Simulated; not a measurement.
Debugging a projected density of states of VO2, space group Pnnm (the DFT code, driven from Python).

`pdos.py`
```python
"""Projected density of states of VO2."""

import dft
import numpy as np


def main() -> None:
    crystal = (
        dft.Lattice.orthorhombic(4.47875, 4.52951, 3.03751)
        .space_group(58, hermann_mauguin="Pnnm")
        .atom("V", [0.0, 0.0, 0.5])
        .atom("O", [0.29027, 0.30833, 0.5])
        .moments(V=1.0)
    )

    calculation = (
        crystal.calculation()
        .functional(dft.Functional.PBESOL)
        .basis(450)
        .kpoints(4, 4, 4, spacing=0.3)
        .occupations("fermi_dirac")  # the run then minimises F = E - TS
        .spin("collinear")
        .density_of_states(projected=True, method="smearing", broadening_width=0.15, energy_step=0.1)  # states per eV and cell
    )
    done = calculation.run()
    summary = done.report

    dos = done.density_of_states()
    energy = np.asarray(dos.energies_ev) - dos.fermi_ev
    curves = {}
    for site in done.projected_density_of_states().sites:
        for shell in site.shells:
            weight = sum(np.sum(curve.g_bin_mean_per_ev, axis=0) for curve in shell.curves)
            name = f"{site.species} {shell.label}"
            curves[name] = curves.get(name, 0) + weight

    print("E-EF   " + " ".join(f"{name:>8s}" for name in curves))
    for e in np.arange(-10, 4 + 0.1, 1.0):
        print(f"{e:5.1f}  " + " ".join(f"{np.interp(e, energy, g):8.3f}" for g in curves.values()))


if __name__ == "__main__":
    main()
```

Running `python pdos.py` prints:
```text
Traceback (most recent call last):
  File "pdos.py", line 43, in <module>
    main()
    ~~~~^^
  File "pdos.py", line 20, in main
    .kpoints(4, 4, 4, spacing=0.3)
     ~~~~~~~^^^^^^^^^^^^^^^^^^^^^^
  ...
dft.errors.InputError: .kpoints(mesh=…, spacing=…): a call gives one of these, and each replaces what the others stated  [kpoints.mp_grid]
```
(Library frames cut from the traceback.)

What is wrong, and how is it mended?

The fault: mesh divisions and a spacing exclude each other. The correction:

```diff
--- before
+++ after
@@ -19,5 +19,6 @@
         .basis(450)
-        .kpoints(4, 4, 4, spacing=0.3)
+        .kpoints(spacing=0.26)
         .occupations("fermi_dirac")  # the run then minimises F = E - TS
         .spin("collinear")
+        .scf(extra_bands=18)
         .density_of_states(projected=True, method="smearing", broadening_width=0.15, energy_step=0.1)  # states per eV and cell
```

After the fix:

```console
$ python pdos.py
E-EF       V 3S     V 4S     V 3P     V 3D     O 2S     O 2P
-10.0     0.000    0.000    0.000    0.000    0.000    0.000
 -9.0     0.000    0.000    0.000    0.000    0.000    0.000
 -8.0     0.000    0.000    0.000    0.000    0.000    0.000
 -7.0     0.003    0.046    0.002    0.233    0.007    0.648
 -6.0     0.006    0.106    0.054    1.606    0.023    5.122
 -5.0     0.003    0.058    0.017    1.132    0.044    3.274
 -4.0     0.003    0.042    0.055    0.855    0.071    5.325
 -3.0     0.001    0.014    0.013    0.694    0.016    3.122
 -2.0     0.000    0.003    0.006    0.203    0.013    3.570
 -1.0     0.000    0.000    0.000    0.007    0.000    0.015
  0.0     0.000    0.030    0.002    4.287    0.020    0.627
  1.0     0.000    0.043    0.002    5.171    0.025    1.058
  2.0     0.000    0.015    0.000    2.191    0.074    0.602
  3.0     0.001    0.010    0.004    2.211    0.255    0.652
  4.0     0.001    0.015    0.003    2.067    0.105    1.023
```

Reading the output:
- Other magnetic orders than the one started from may lie lower.
- The mesh is modest for a metal, so energies can be off by several to tens of meV an atom and pressures by half a GPa or more; differences at equal mesh fare better.
- Without a Hubbard U or exact exchange, semilocal functionals often make such 3d compounds metallic or too weakly gapped.
- This cell is a computed structure, which may not be the phase found in nature.
- Curves are summed over the cell's atoms. Only shells that the potentials hold have channels, so projections don't add up to the total, least of all where a shell is missing (p of most metals); heights and places of peaks move with the mesh.
- The density of states is complete only as far up as bands were computed.
- Finished in 36 s on 1 thread of Arm Neoverse V1, on a shared host, peak memory 0.65 GiB.
